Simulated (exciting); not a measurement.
An input for exciting sodium (YbSe):

File input.xml:

```xml
<input>
  <title>YbSe</title>
  <structure speciespath="./" tshift="false">
    <crystal scale="7.8397092689">
      <basevect>0.000000000000 0.707106781189 0.707106781189</basevect>
      <basevect>0.707106781189 0.000000000000 0.707106781189</basevect>
      <basevect>0.707106781189 0.707106781189 0.000000000000</basevect>
    </crystal>
    <species speciesfile="Yb.xml" rmt="2.3">
      <atom coord="0.000000000000 0.000000000000 0.000000000000" bfcmt="0 0 -8"/>
    </species>
    <species speciesfile="Se.xml" rmt="2">
      <atom coord="0.500000000000 0.500000000000 0.500000000000" bfcmt="0 0 0"/>
    </species>
  </structure>
  <groundstate do="fromscratch" ngridk="5 5 5" rgkmax="9" gmaxvr="14" lmaxapw="10" lmaxmat="10" lmaxvr="8" xctype="LDA_PZ" stype="Methfessel-Paxton 1" swidth="0.00099958" nempty="26" ValenceRelativity="iora*" epsengy="1e-05" epspot="1e-05" maxscl="90" tforce="true" outputlevel="normal">
    <spin reducebf="0.5"/>
  </groundstate>
  <properties>
    <chargedensityplot>
      <plot3d>
        <box grid="21 21 21">
          <origin coord="0 0 0"/>
          <point coord="1 0 0"/>
          <point coord="0 1 0"/>
          <point coord="0 0 1"/>
        </box>
      </plot3d>
    </chargedensityplot>
    <elfplot>
      <plot3d>
        <box grid="21 21 21">
          <origin coord="0 0 0"/>
          <point coord="1 0 0"/>
          <point coord="0 1 0"/>
          <point coord="0 0 1"/>
        </box>
      </plot3d>
    </elfplot>
    <exccplot>
      <plot3d>
        <box grid="21 21 21">
          <origin coord="0 0 0"/>
          <point coord="1 0 0"/>
          <point coord="0 1 0"/>
          <point coord="0 0 1"/>
        </box>
      </plot3d>
    </exccplot>
  </properties>
</input>
```

Potentials or basis: all-electron LAPW+lo, shipped species files, valence relativity iora*.

Run with:

```console
$ OMP_NUM_THREADS=1 exciting_smp
```

Problem. What does the program do with it?

Solution. The run stopped without a result. It printed:

Output:

```text
Error(init0): requested spin-polarised run with spin-unpolarised
 exchange-correlation functional
```

The LDA-PZ single point behind this (2 atoms in its input) lasted 0.02 s of wall time on one thread of Arm Neoverse V1. The host was shared with other jobs.
